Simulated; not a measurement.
# Band table of PaAs2

```yaml
crystal:
  lattice:
    - [3.96800, 0.00000, 0.00000]
    - [0.00000, 3.96800, 0.00000]
    - [0.00000, 0.00000, 8.12700]
  atoms:
    - { symbol: Pa, position: [0.00000, 0.50000, 0.73500] }
    - { symbol: Pa, position: [0.50000, 0.00000, 0.26500] }
    - { symbol: As, position: [0.00000, 0.50000, 0.33000] }
    - { symbol: As, position: [0.50000, 0.00000, 0.67000] }
    - { symbol: As, position: [0.00000, 0.00000, 0.00000] }
    - { symbol: As, position: [0.50000, 0.50000, 0.00000] }
```

Atoms are numbered in the order listed.

The geometry is COD entry 8000223, unchecked; take it as a test cell.

Semilocal functionals without a Hubbard term describe localised f shells poorly; where the shell is localised, the real material differs.

Spin–orbit coupling is left out, though it moves levels of the heavy atoms by tenths of an eV or more.

Theory: DFT, PBE, all-electron LAPW, scalar-relativistic.

Settings: a Γ-centred 8×8×4 k mesh, Fermi–Dirac smearing of 0.08 eV, basis error target 1 meV/atom, no spin polarisation.

Path points, in fractions of the reciprocal vectors: Γ (0.000, 0.000, 0.000), X (0.000, 0.500, 0.000), M (0.500, 0.500, 0.000), Z (0.000, 0.000, 0.500), R (0.000, 0.500, 0.500), A (0.500, 0.500, 0.500). Levels in eV from the Fermi level; bands 57 to 92, counted from the lowest band of the run. The gap is zero.

```
# k(1/Å) point b57 b58 b59 b60 b61 b62 b63 b64 b65 b66 b67 b68 b69 b70 b71 b72 b73 b74 b75 b76 b77 b78 b79 b80 b81 b82 b83 b84 b85 b86 b87 b88 b89 b90 b91 b92
0.000 Γ -19.15 -18.70 -18.56 -18.56 -18.52 -18.52 -13.36 -11.00 -10.42 -8.24 -4.27 -4.27 -4.17 -3.38 -2.99 -1.65 -1.65 -1.41 -1.41 -0.82 0.09 0.29 0.63 0.76 0.76 0.78 0.81 0.81 0.92 1.32 2.04 2.04 2.07 2.09 2.09 2.24
0.099 - -19.14 -18.70 -18.60 -18.56 -18.55 -18.52 -13.31 -10.94 -10.40 -8.34 -4.39 -4.24 -4.03 -3.37 -2.98 -1.76 -1.71 -1.49 -1.48 -0.71 0.14 0.28 0.62 0.69 0.76 0.78 0.79 0.80 0.95 1.33 1.91 1.92 2.03 2.03 2.09 2.18
0.198 - -19.11 -18.71 -18.68 -18.65 -18.55 -18.51 -13.17 -10.78 -10.33 -8.61 -4.55 -4.14 -3.81 -3.33 -3.01 -1.95 -1.88 -1.71 -1.69 -0.46 0.21 0.25 0.54 0.56 0.72 0.76 0.77 0.81 1.00 1.37 1.60 1.65 2.00 2.00 2.03 2.35
0.297 - -19.08 -18.81 -18.78 -18.70 -18.53 -18.49 -12.95 -10.53 -10.22 -8.99 -4.74 -3.99 -3.56 -3.30 -3.12 -2.11 -2.11 -2.02 -1.85 -0.24 0.22 0.23 0.31 0.46 0.73 0.73 0.80 0.81 1.06 1.36 1.42 1.45 1.88 1.96 2.09 2.51
0.396 - -19.03 -18.96 -18.92 -18.70 -18.51 -18.47 -12.68 -10.25 -10.07 -9.44 -4.98 -3.79 -3.58 -3.27 -3.11 -2.36 -2.34 -2.18 -1.86 -0.22 -0.04 0.20 0.23 0.32 0.71 0.80 0.80 0.84 1.12 1.21 1.31 1.46 1.74 1.92 2.18 2.31
0.495 - -19.09 -19.09 -18.95 -18.71 -18.48 -18.46 -12.37 -10.04 -9.90 -9.83 -5.21 -4.04 -3.57 -2.99 -2.92 -2.67 -2.51 -2.20 -1.75 -0.48 -0.41 -0.05 0.31 0.33 0.70 0.78 0.88 0.88 1.12 1.17 1.22 1.47 1.61 1.82 2.09 2.22
0.594 - -19.20 -19.20 -18.89 -18.72 -18.46 -18.44 -12.03 -10.41 -9.74 -9.69 -5.37 -4.53 -3.40 -2.94 -2.85 -2.58 -2.51 -2.18 -1.60 -0.97 -0.66 -0.46 0.38 0.39 0.70 0.76 0.91 0.93 1.08 1.14 1.24 1.48 1.51 1.67 2.04 2.20
0.693 - -19.27 -19.27 -18.84 -18.75 -18.44 -18.44 -11.66 -10.85 -9.60 -9.55 -5.40 -4.95 -3.31 -3.12 -2.70 -2.48 -2.29 -1.93 -1.46 -1.44 -0.90 -0.90 0.43 0.44 0.71 0.74 0.94 0.95 1.06 1.10 1.29 1.42 1.50 1.57 2.05 2.15
0.792 X -19.30 -19.30 -18.79 -18.79 -18.44 -18.44 -11.27 -11.27 -9.52 -9.52 -5.25 -5.25 -3.24 -3.24 -2.57 -2.57 -1.92 -1.92 -1.53 -1.53 -1.09 -1.09 0.45 0.45 0.72 0.72 0.95 0.95 1.07 1.07 1.35 1.35 1.52 1.52 2.09 2.09
0.891 - -19.29 -19.29 -18.78 -18.78 -18.46 -18.46 -11.25 -11.25 -9.58 -9.58 -5.18 -5.18 -3.32 -3.32 -2.52 -2.52 -2.35 -2.35 -1.17 -1.17 -0.95 -0.95 0.46 0.46 0.71 0.71 0.95 0.95 1.06 1.06 1.34 1.34 1.58 1.58 2.08 2.08
0.990 - -19.26 -19.26 -18.77 -18.77 -18.53 -18.53 -11.19 -11.19 -9.72 -9.72 -4.98 -4.98 -3.63 -3.63 -2.66 -2.66 -2.39 -2.39 -1.19 -1.19 -0.36 -0.36 0.49 0.49 0.69 0.69 0.94 0.94 1.02 1.02 1.32 1.32 1.77 1.77 2.07 2.07
1.089 - -19.23 -19.23 -18.75 -18.75 -18.64 -18.64 -11.11 -11.11 -9.93 -9.93 -4.69 -4.69 -4.10 -4.10 -2.64 -2.64 -2.30 -2.30 -1.24 -1.24 0.09 0.09 0.55 0.55 0.64 0.64 0.92 0.92 0.98 0.98 1.30 1.30 1.89 1.89 2.26 2.26
1.188 - -19.19 -19.19 -18.77 -18.77 -18.71 -18.71 -11.01 -11.01 -10.16 -10.16 -4.75 -4.75 -4.15 -4.15 -2.53 -2.53 -2.21 -2.21 -1.29 -1.29 0.31 0.31 0.60 0.60 0.64 0.64 0.89 0.89 0.94 0.94 1.28 1.28 1.80 1.80 2.75 2.75
1.287 - -19.15 -19.15 -18.88 -18.88 -18.70 -18.70 -10.91 -10.91 -10.38 -10.38 -5.15 -5.15 -3.75 -3.75 -2.53 -2.53 -1.98 -1.98 -1.38 -1.38 0.32 0.32 0.65 0.65 0.74 0.74 0.85 0.85 0.92 0.92 1.27 1.27 1.68 1.68 3.25 3.25
1.386 - -19.12 -19.12 -18.96 -18.96 -18.68 -18.68 -10.83 -10.83 -10.56 -10.56 -5.48 -5.48 -3.32 -3.32 -2.61 -2.61 -1.78 -1.78 -1.45 -1.45 0.29 0.29 0.71 0.71 0.82 0.82 0.82 0.82 0.91 0.91 1.26 1.26 1.58 1.58 3.66 3.66
1.484 - -19.11 -19.11 -19.00 -19.00 -18.67 -18.67 -10.79 -10.79 -10.66 -10.66 -5.69 -5.69 -2.94 -2.94 -2.65 -2.65 -1.98 -1.98 -1.27 -1.27 0.29 0.29 0.75 0.75 0.80 0.80 0.87 0.87 0.90 0.90 1.27 1.27 1.51 1.51 4.03 4.03
1.583 M -19.12 -19.12 -19.01 -19.01 -18.66 -18.66 -10.79 -10.79 -10.68 -10.68 -5.76 -5.76 -2.79 -2.79 -2.57 -2.57 -2.19 -2.19 -1.18 -1.18 0.29 0.29 0.76 0.76 0.80 0.80 0.88 0.88 0.91 0.91 1.28 1.28 1.49 1.49 4.36 4.36
1.723 - -19.11 -19.10 -19.01 -18.99 -18.68 -18.66 -10.91 -10.70 -10.63 -10.62 -5.76 -5.48 -3.07 -3.05 -2.77 -2.57 -1.91 -1.84 -1.46 -1.23 0.27 0.29 0.72 0.77 0.77 0.82 0.87 0.88 0.88 0.90 1.25 1.29 1.52 1.54 3.67 4.09
1.863 - -19.08 -19.04 -18.99 -18.94 -18.73 -18.67 -11.26 -10.47 -10.45 -10.44 -5.74 -4.75 -3.62 -3.55 -2.73 -2.57 -2.04 -1.78 -1.35 -1.30 0.18 0.36 0.60 0.69 0.81 0.82 0.83 0.87 0.88 0.88 1.24 1.33 1.57 1.65 3.35 3.36
2.003 - -19.03 -18.95 -18.95 -18.86 -18.80 -18.67 -11.70 -10.21 -10.21 -10.18 -5.67 -4.19 -4.10 -3.56 -2.71 -2.58 -2.27 -2.12 -1.44 -0.76 -0.15 0.47 0.52 0.58 0.77 0.77 0.83 0.86 0.91 0.97 1.23 1.40 1.57 1.83 2.48 3.52
2.143 - -18.97 -18.88 -18.87 -18.85 -18.77 -18.68 -12.17 -10.10 -10.08 -9.80 -5.48 -4.63 -3.98 -2.75 -2.71 -2.60 -2.27 -2.21 -1.43 -0.86 -0.29 0.36 0.44 0.65 0.70 0.73 0.78 0.84 1.01 1.09 1.18 1.50 1.56 1.89 2.05 3.10
2.283 - -19.01 -18.79 -18.79 -18.74 -18.68 -18.68 -12.61 -10.26 -10.12 -9.34 -5.19 -4.64 -3.50 -2.93 -2.85 -2.75 -2.17 -1.65 -1.36 -1.01 0.05 0.15 0.32 0.69 0.69 0.72 0.74 0.81 1.11 1.15 1.25 1.60 1.64 1.64 2.23 2.67
2.423 - -19.08 -18.71 -18.67 -18.67 -18.65 -18.59 -12.99 -10.59 -10.26 -8.85 -4.89 -4.29 -3.33 -3.26 -2.93 -2.56 -2.04 -1.90 -1.34 -0.20 0.04 0.21 0.26 0.68 0.70 0.73 0.77 0.79 1.03 1.38 1.44 1.47 1.81 1.88 2.26 2.34
2.563 - -19.13 -18.70 -18.60 -18.59 -18.56 -18.54 -13.26 -10.88 -10.38 -8.43 -4.55 -4.08 -3.99 -3.35 -2.97 -1.81 -1.77 -1.76 -1.38 -0.61 0.17 0.27 0.55 0.69 0.75 0.77 0.79 0.80 0.96 1.35 1.78 1.78 1.97 2.08 2.15 2.15
2.703 Γ -19.15 -18.70 -18.56 -18.56 -18.52 -18.52 -13.36 -11.00 -10.42 -8.24 -4.27 -4.27 -4.17 -3.38 -2.99 -1.65 -1.65 -1.41 -1.41 -0.82 0.09 0.29 0.63 0.76 0.76 0.78 0.81 0.81 0.92 1.32 2.04 2.04 2.07 2.09 2.09 2.24
2.751 - -19.15 -18.71 -18.56 -18.56 -18.52 -18.52 -13.35 -11.01 -10.42 -8.24 -4.27 -4.27 -4.18 -3.35 -2.99 -1.66 -1.66 -1.40 -1.40 -0.81 0.07 0.28 0.63 0.75 0.75 0.78 0.82 0.82 0.92 1.32 1.93 1.93 2.06 2.20 2.20 2.25
2.800 - -19.14 -18.72 -18.56 -18.56 -18.52 -18.52 -13.33 -11.06 -10.41 -8.24 -4.27 -4.27 -4.21 -3.25 -3.00 -1.68 -1.68 -1.38 -1.38 -0.77 0.01 0.25 0.63 0.73 0.73 0.78 0.85 0.85 0.92 1.32 1.80 1.80 2.03 2.26 2.33 2.33
2.848 - -19.12 -18.74 -18.56 -18.56 -18.52 -18.52 -13.29 -11.13 -10.39 -8.24 -4.26 -4.26 -4.25 -3.09 -3.01 -1.71 -1.71 -1.35 -1.35 -0.71 -0.12 0.21 0.65 0.71 0.71 0.79 0.88 0.88 0.91 1.32 1.68 1.68 1.99 2.28 2.46 2.46
2.896 - -19.10 -18.76 -18.56 -18.56 -18.53 -18.53 -13.24 -11.20 -10.38 -8.24 -4.29 -4.26 -4.26 -3.03 -2.89 -1.73 -1.73 -1.32 -1.32 -0.64 -0.31 0.15 0.67 0.70 0.70 0.79 0.90 0.92 0.92 1.32 1.57 1.57 1.93 2.30 2.57 2.57
2.945 - -19.08 -18.79 -18.55 -18.55 -18.53 -18.53 -13.19 -11.28 -10.37 -8.24 -4.33 -4.26 -4.26 -3.04 -2.65 -1.76 -1.76 -1.30 -1.30 -0.55 -0.54 0.08 0.68 0.68 0.70 0.80 0.88 0.95 0.95 1.32 1.47 1.47 1.87 2.33 2.56 2.66
2.993 - -19.06 -18.82 -18.55 -18.55 -18.53 -18.53 -13.15 -11.35 -10.36 -8.24 -4.36 -4.25 -4.25 -3.05 -2.39 -1.78 -1.78 -1.28 -1.28 -0.83 -0.44 0.00 0.67 0.67 0.73 0.81 0.87 0.99 0.99 1.32 1.39 1.39 1.83 2.36 2.53 2.72
3.041 - -19.04 -18.84 -18.55 -18.55 -18.54 -18.54 -13.12 -11.39 -10.35 -8.24 -4.38 -4.25 -4.25 -3.06 -2.14 -1.79 -1.79 -1.27 -1.27 -1.08 -0.35 -0.09 0.66 0.66 0.75 0.83 0.86 1.03 1.03 1.32 1.33 1.33 1.81 2.39 2.49 2.76
3.090 Z -19.03 -18.85 -18.54 -18.54 -18.54 -18.54 -13.11 -11.41 -10.35 -8.24 -4.38 -4.25 -4.25 -3.06 -2.02 -1.79 -1.79 -1.26 -1.26 -1.21 -0.29 -0.15 0.66 0.66 0.76 0.83 0.85 1.04 1.04 1.30 1.30 1.32 1.80 2.41 2.48 2.78
3.189 - -19.03 -18.84 -18.57 -18.57 -18.54 -18.54 -13.07 -11.35 -10.32 -8.34 -4.58 -4.22 -3.96 -3.06 -2.09 -1.94 -1.86 -1.34 -1.29 -1.16 -0.21 -0.15 0.62 0.63 0.77 0.83 0.85 1.03 1.06 1.29 1.30 1.35 1.83 2.10 2.18 2.76
3.288 - -19.02 -18.84 -18.66 -18.65 -18.53 -18.53 -12.95 -11.18 -10.23 -8.61 -4.71 -4.13 -3.59 -3.10 -2.28 -2.21 -2.03 -1.53 -1.33 -1.11 -0.18 -0.04 0.49 0.53 0.79 0.81 0.85 1.01 1.09 1.30 1.30 1.41 1.75 1.86 1.86 2.74
3.387 - -19.02 -18.86 -18.75 -18.75 -18.51 -18.51 -12.77 -10.93 -10.10 -8.99 -4.75 -3.99 -3.32 -3.31 -2.45 -2.39 -2.29 -1.80 -1.33 -1.11 -0.17 0.15 0.28 0.37 0.79 0.82 0.84 1.01 1.11 1.29 1.34 1.46 1.52 1.63 1.76 2.68
3.486 - -19.06 -18.97 -18.81 -18.77 -18.49 -18.49 -12.55 -10.64 -9.93 -9.42 -4.73 -3.81 -3.67 -3.34 -2.57 -2.48 -2.37 -2.07 -1.26 -1.15 -0.13 -0.02 0.16 0.29 0.77 0.82 0.84 1.01 1.10 1.25 1.40 1.42 1.49 1.49 1.60 2.69
3.585 - -19.15 -19.10 -18.82 -18.76 -18.47 -18.47 -12.29 -10.41 -9.81 -9.76 -4.73 -4.08 -3.61 -3.48 -2.83 -2.61 -2.26 -2.15 -1.20 -1.12 -0.42 -0.23 0.14 0.37 0.75 0.80 0.87 1.02 1.08 1.19 1.36 1.40 1.47 1.49 1.57 2.79
3.684 - -19.24 -19.22 -18.80 -18.75 -18.45 -18.45 -11.99 -10.54 -9.83 -9.61 -4.79 -4.44 -3.50 -3.46 -3.06 -2.79 -2.28 -1.98 -1.29 -0.93 -0.88 -0.41 0.25 0.41 0.74 0.78 0.91 1.01 1.06 1.14 1.34 1.35 1.41 1.49 1.79 2.88
3.782 - -19.30 -19.29 -18.77 -18.75 -18.44 -18.44 -11.67 -10.92 -9.66 -9.53 -4.86 -4.71 -3.39 -3.37 -3.22 -3.00 -2.11 -1.83 -1.47 -1.34 -0.74 -0.52 0.35 0.41 0.74 0.76 0.94 0.99 1.06 1.10 1.33 1.33 1.41 1.46 2.08 2.76
3.881 R -19.32 -19.32 -18.76 -18.76 -18.44 -18.44 -11.31 -11.31 -9.54 -9.54 -4.85 -4.85 -3.31 -3.31 -3.21 -3.21 -1.77 -1.77 -1.66 -1.66 -0.61 -0.61 0.40 0.40 0.75 0.75 0.96 0.96 1.07 1.07 1.33 1.33 1.44 1.44 2.43 2.43
3.980 - -19.31 -19.31 -18.75 -18.75 -18.46 -18.46 -11.28 -11.28 -9.59 -9.59 -4.76 -4.76 -3.71 -3.71 -2.85 -2.85 -2.10 -2.10 -1.38 -1.38 -0.52 -0.52 0.41 0.41 0.75 0.75 0.96 0.96 1.06 1.06 1.32 1.32 1.46 1.46 2.45 2.45
4.079 - -19.29 -19.29 -18.74 -18.74 -18.53 -18.53 -11.22 -11.22 -9.74 -9.74 -4.51 -4.51 -4.19 -4.19 -2.50 -2.50 -2.40 -2.40 -1.21 -1.21 -0.27 -0.27 0.44 0.44 0.75 0.75 0.95 0.95 1.02 1.02 1.30 1.30 1.54 1.54 2.54 2.54
4.178 - -19.25 -19.25 -18.73 -18.73 -18.64 -18.64 -11.12 -11.12 -9.94 -9.94 -4.69 -4.69 -4.10 -4.10 -2.66 -2.66 -2.18 -2.18 -1.15 -1.15 0.03 0.03 0.48 0.48 0.76 0.76 0.93 0.93 0.97 0.97 1.28 1.28 1.62 1.62 2.74 2.74
4.277 - -19.20 -19.20 -18.77 -18.77 -18.70 -18.70 -11.00 -11.00 -10.17 -10.17 -5.15 -5.15 -3.61 -3.61 -2.84 -2.84 -1.95 -1.95 -1.12 -1.12 0.26 0.26 0.50 0.50 0.79 0.79 0.91 0.91 0.91 0.91 1.26 1.26 1.64 1.64 3.06 3.06
4.376 - -19.15 -19.15 -18.88 -18.88 -18.69 -18.69 -10.88 -10.88 -10.40 -10.40 -5.56 -5.56 -3.14 -3.14 -2.91 -2.91 -1.75 -1.75 -1.10 -1.10 0.38 0.38 0.56 0.56 0.82 0.82 0.86 0.86 0.90 0.90 1.25 1.25 1.58 1.58 3.36 3.36
4.475 - -19.11 -19.11 -18.98 -18.98 -18.68 -18.68 -10.77 -10.77 -10.58 -10.58 -5.87 -5.87 -3.16 -3.16 -2.53 -2.53 -1.55 -1.55 -1.08 -1.08 0.40 0.40 0.65 0.65 0.81 0.81 0.86 0.86 0.89 0.89 1.25 1.25 1.48 1.48 3.60 3.60
4.574 - -19.08 -19.08 -19.03 -19.03 -18.67 -18.67 -10.71 -10.71 -10.68 -10.68 -6.07 -6.07 -3.24 -3.24 -2.22 -2.22 -1.33 -1.33 -1.10 -1.10 0.40 0.40 0.71 0.71 0.80 0.80 0.87 0.87 0.88 0.88 1.25 1.25 1.39 1.39 3.81 3.81
4.673 A -19.08 -19.08 -19.05 -19.05 -18.66 -18.66 -10.74 -10.74 -10.67 -10.67 -6.14 -6.14 -3.26 -3.26 -2.12 -2.12 -1.18 -1.18 -1.16 -1.16 0.39 0.39 0.72 0.72 0.80 0.80 0.87 0.87 0.88 0.88 1.26 1.26 1.35 1.35 3.87 3.87
4.813 - -19.08 -19.06 -19.04 -19.03 -18.67 -18.67 -10.83 -10.66 -10.65 -10.61 -6.16 -5.85 -3.21 -3.20 -2.44 -2.17 -1.59 -1.21 -1.15 -1.11 0.40 0.41 0.66 0.73 0.76 0.81 0.85 0.86 0.89 0.90 1.24 1.28 1.39 1.43 3.69 3.78
4.953 - -19.07 -19.02 -19.01 -18.98 -18.69 -18.68 -11.21 -10.48 -10.44 -10.43 -6.19 -5.08 -3.22 -3.06 -2.95 -2.31 -2.30 -1.34 -1.20 -1.12 0.40 0.45 0.46 0.67 0.74 0.80 0.84 0.85 0.92 0.94 1.21 1.32 1.48 1.52 3.36 3.42
5.093 - -19.05 -18.98 -18.92 -18.90 -18.72 -18.71 -11.65 -10.31 -10.17 -10.16 -6.13 -4.08 -3.84 -2.92 -2.84 -2.79 -2.50 -1.53 -1.29 -1.18 0.02 0.39 0.54 0.55 0.72 0.74 0.85 0.89 0.98 0.98 1.20 1.34 1.53 1.54 2.47 3.45
5.233 - -19.01 -18.91 -18.82 -18.80 -18.74 -18.73 -12.09 -10.34 -9.99 -9.79 -5.90 -4.19 -3.54 -2.75 -2.63 -2.57 -2.49 -1.81 -1.32 -1.27 -0.68 0.27 0.53 0.59 0.64 0.75 0.82 0.97 1.02 1.08 1.22 1.33 1.51 1.52 1.90 3.69
5.373 - -18.99 -18.84 -18.73 -18.72 -18.72 -18.70 -12.48 -10.61 -10.00 -9.34 -5.54 -4.12 -3.32 -2.89 -2.56 -2.38 -2.19 -1.62 -1.44 -1.23 -0.91 0.06 0.40 0.57 0.73 0.76 0.81 1.04 1.04 1.22 1.30 1.30 1.48 1.54 1.63 3.36
5.513 - -19.00 -18.83 -18.66 -18.65 -18.63 -18.62 -12.80 -10.99 -10.14 -8.85 -5.15 -3.87 -3.24 -3.00 -2.77 -2.47 -1.94 -1.46 -1.37 -1.27 -0.10 -0.03 0.14 0.62 0.78 0.80 0.80 1.05 1.06 1.28 1.31 1.48 1.51 1.55 1.74 3.03
5.653 - -19.02 -18.84 -18.57 -18.57 -18.56 -18.56 -13.03 -11.29 -10.29 -8.43 -4.74 -3.96 -3.95 -3.05 -2.17 -2.14 -1.82 -1.37 -1.32 -1.16 -0.15 -0.15 0.51 0.65 0.77 0.82 0.84 1.05 1.05 1.28 1.31 1.38 1.82 1.93 2.04 2.84
5.793 Z -19.03 -18.85 -18.54 -18.54 -18.54 -18.54 -13.11 -11.41 -10.35 -8.24 -4.38 -4.25 -4.25 -3.06 -2.02 -1.79 -1.79 -1.26 -1.26 -1.21 -0.29 -0.15 0.66 0.66 0.76 0.83 0.85 1.04 1.04 1.30 1.30 1.32 1.80 2.41 2.48 2.78
5.903 - -19.03 -18.84 -18.58 -18.57 -18.54 -18.53 -13.08 -11.33 -10.32 -8.34 -4.57 -4.22 -3.97 -3.06 -2.23 -1.88 -1.85 -1.34 -1.34 -1.03 -0.28 -0.09 0.62 0.63 0.76 0.82 0.86 1.02 1.04 1.31 1.33 1.36 1.84 2.09 2.19 2.75
6.013 - -19.04 -18.81 -18.67 -18.64 -18.53 -18.52 -12.99 -11.12 -10.24 -8.61 -4.68 -4.13 -3.62 -3.09 -2.62 -2.02 -1.99 -1.55 -1.53 -0.76 -0.24 0.03 0.50 0.54 0.77 0.80 0.85 0.98 1.05 1.34 1.37 1.43 1.71 1.90 1.91 2.71
6.123 - -19.04 -18.83 -18.78 -18.72 -18.52 -18.50 -12.83 -10.82 -10.12 -8.99 -4.73 -3.99 -3.49 -3.23 -2.83 -2.25 -2.06 -1.85 -1.72 -0.58 -0.13 0.16 0.29 0.40 0.77 0.78 0.83 0.95 1.07 1.35 1.40 1.45 1.52 1.75 1.86 2.60
6.233 - -19.05 -18.95 -18.88 -18.72 -18.50 -18.48 -12.62 -10.47 -9.98 -9.43 -4.83 -3.80 -3.58 -3.51 -2.72 -2.51 -2.16 -2.10 -1.82 -0.52 -0.03 0.01 0.23 0.27 0.74 0.81 0.81 0.94 1.09 1.27 1.29 1.45 1.63 1.66 1.76 2.60
6.344 - -19.12 -19.09 -18.91 -18.71 -18.48 -18.46 -12.35 -10.19 -9.83 -9.82 -5.08 -4.00 -3.59 -3.40 -2.75 -2.53 -2.40 -2.18 -1.73 -0.60 -0.46 -0.04 0.27 0.30 0.72 0.79 0.86 0.94 1.10 1.20 1.22 1.48 1.58 1.67 1.80 2.62
6.454 - -19.21 -19.20 -18.88 -18.72 -18.46 -18.44 -12.02 -10.43 -9.77 -9.66 -5.30 -4.50 -3.41 -3.08 -2.96 -2.47 -2.44 -2.16 -1.58 -0.96 -0.79 -0.36 0.36 0.38 0.71 0.76 0.91 0.94 1.07 1.14 1.24 1.48 1.50 1.61 1.95 2.38
6.564 - -19.27 -19.27 -18.83 -18.75 -18.44 -18.44 -11.66 -10.85 -9.60 -9.55 -5.38 -4.94 -3.31 -3.13 -2.76 -2.48 -2.29 -1.91 -1.46 -1.43 -0.99 -0.80 0.43 0.44 0.71 0.74 0.94 0.95 1.06 1.10 1.29 1.42 1.49 1.56 2.04 2.18
6.674 X -19.30 -19.30 -18.79 -18.79 -18.44 -18.44 -11.27 -11.27 -9.52 -9.52 -5.25 -5.25 -3.24 -3.24 -2.57 -2.57 -1.92 -1.92 -1.53 -1.53 -1.09 -1.09 0.45 0.45 0.72 0.72 0.95 0.95 1.07 1.07 1.35 1.35 1.52 1.52 2.09 2.09
```

The run behind this (6 atoms in its input) took 2.8 min on 2 threads (processor not recorded). The program was a development build.
